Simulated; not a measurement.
A (110) slab of SnP (I4mm (No. 107)), 5 planes, outer planes SnP (top) and SnP (bottom), with 10 atoms (Sn5P5) in a surface cell of A = 16.687 Å², as cut from the bulk:

```
CELL_PARAMETERS angstrom
4.09734 0.00000 0.00000
0.45001 4.07255 0.00000
0.00000 0.00000 25.93410
ATOMIC_POSITIONS crystal
Sn 0.50183 0.50183 0.28919
P 0.07017 0.07017 0.28919
Sn 0.00183 0.00183 0.39460
P 0.57017 0.57017 0.39460
Sn 0.50183 0.50183 0.50000
P 0.07017 0.07017 0.50000
Sn 0.00183 0.00183 0.60540
P 0.57017 0.57017 0.60540
Sn 0.50183 0.50183 0.71081
P 0.07017 0.07017 0.71081
```

Level of theory: DFT PBE, scalar-relativistic, plane waves, PAW. Cutoff 420 eV; k points 9×9×1 on the computed 10-atom cell (Γ-centred); Gaussian smearing, width 0.10 eV; no spin polarisation.

Against the same 10 atoms in the bulk, the slab as cut lies 0.984 eV higher and the relaxed slab 0.913 eV higher.

Q: Work out the surface energy before and after relaxation.

A: The slab has two faces, so γ = (E_slab − N·E_bulk)/(2A), the mean of both. As cut: 0.984/(2 × 16.687) = 0.0295 eV/Å², and 1 eV/Å² = 16.02 J/m², so γ = 0.47 J/m². Relaxed: 0.913/(2 × 16.687) = 0.0274 eV/Å² = 0.44 J/m². Relaxation recovers 7 % of the cost of cutting.

Q: What is the ideal work of this cut, per area?

A: Griffith's ideal work is 2γ: 0.94 J/m² if the new faces stay rigid, 0.88 J/m² if they relax. One thickness was run, 5 planes, so γ can still shift with it.

Wall times, where recorded: PBE single point (2 runs, 2 to 10 atoms), 14 to 56 s each on one thread (processor not recorded); PBE cell relaxation (2 atoms), 1.9 min on one thread of Arm Neoverse V2; PBE relaxation (10 atoms), 4.8 min on one thread (processor not recorded). Each time covers all that its run computed. Some hosts were shared, so the times are rough. The program was a development build.
